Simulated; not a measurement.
# ZnNi: energy from the work of forces and stress

```yaml
crystal:
  lattice:
    - [2.14143, -1.45376, 0.00000]
    - [2.14143, 1.45376, 0.00000]
    - [-0.84332, 0.00000, 3.94525]
  atoms:
    - { symbol: Zn, position: [0.50000, 0.50000, 0.50000] }
    - { symbol: Ni, position: [0.00000, 0.00000, 0.00000] }
```

Computed with DFT r2SCAN, scalar-relativistic, plane waves, PAW.

Cutoff 500 eV; k points 18×18×10 on the computed 2-atom cell (Γ-centred); Gaussian smearing, width 0.10 eV; no spin polarisation.

At the start the stress (GPa, compression positive, xx yy zz yz xz xy) is -6.50 -6.10 -6.14 0.00 0.27 0.00 and all forces are under 0.005 eV/Å. Each variant moves atoms by u and then strains the cell by ε, so an atom ends at (r + u)(1 + ε); shears are tensor components, each standing twice in ε. The starting volume is 24.56 Å³.

Variant 1: strain (xx yy zz yz xz xy, %) -3.57 0.26 -1.40 0.00 0.39 0.00. There the stress is 2.07 0.72 -0.37 0.00 1.96 0.00 GPa.

Variant 2: strain (xx yy zz yz xz xy, %) 0.48 -6.52 4.48 0.00 -3.04 0.00. There the stress is 0.02 -4.18 -8.76 0.00 -0.63 0.00 GPa.

Estimate each change of free energy from forces and stresses by the trapezoid rule along the path (r + tu)(1 + tε), t from 0 to 1, and compare with the computed change.

The derivative of the energy along the path is −F·u(1 + tε) for the atoms and −V σ(1 + tε)⁻¹ : ε for the cell, with F, σ and V taken at t (σ positive in compression; 1 eV/Å³ = 160.2 GPa). Averaging t = 0 and t = 1 gives, in meV per atom:
| variant | work on atoms | work on cell | sum | computed |
| --- | --- | --- | --- | --- |
| 1 | 0.0 | -9.7 | -9.7 | -10.3 |
| 2 | 0.0 | -1.4 | -1.4 | -3.5 |

The rule is exact for a quadratic energy surface and overshoots a term ct³ by c/2, so the difference between the last two columns measures the net anharmonic part along the path (terms of opposite sign can cancel, and the finite basis adds a little): 6 to 61 % here.

Spin polarisation was left out, and a magnetic state may lie lower.

Cost: 3 runs of about 3.1 core-minutes in all, on Arm Neoverse V2 (shared hosts).